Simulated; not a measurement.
CuCl2: the effect of functional

Crystal: CuCl2.

```
CELL_PARAMETERS angstrom
4.58014 0.00000 0.00000
0.00000 4.58014 0.00000
0.00000 0.00000 4.37453
ATOMIC_POSITIONS crystal
Cu 0.00000 0.00000 0.00000
Cl 0.00000 0.50000 0.00000
Cl 0.50000 0.00000 0.00000
```

Measurements of this composition are mostly on another form, of space group No. 12.

The cell isn't the ideal one: volume scaled by 1.04.

Alike in all runs:

```yaml
Program: an electronic-structure code
Task: single point
Potentials_or_basis: built-in PAW
k_mesh: 6 × 6 × 6
Occupations: fermi-dirac, width 0.05 eV
Spin: no spin polarisation
```

| functional | cutoff | pressure (GPa) |
| --- | --- | --- |
| LDA | 420 eV (not typed: the program's choice for these potentials) | ? |
| PBEsol | 420 eV (not typed: the program's choice for these potentials) | -2.7 |
| r2SCAN | 500 eV (not typed: the program's choice for these potentials) | -2.0 |

Question: What does the run with functional LDA give?

Answer: Pressure -4.3 GPa.

Caveats: an odd number of electrons without spin polarisation forces a metal; a magnetic or distorted state may lie lower; the run has no spin polarisation; the PAW data sets come from PBE, with cores solved anew for the run's functional, which leaves a small shift of forces and pressure; this functional lacks dispersion, which binds the layers, so the pressure and a relaxed spacing across them are unreliable (some runs).

Wall times with 3 atoms in the input: PBEsol single point, 3.9 s; LDA single point, 4.3 s; r2SCAN single point, 12 s. They ran on one thread of Intel Xeon at 2.3 GHz. Launch command: `dft run input.yaml --threads 1 --pin off --max-ram 3584MiB --backend cpu --events-out ev --progress --plain --runs-dir out`. The times give a sense of scale, and aren't a controlled comparison. The hosts were shared, and the program was a development build.
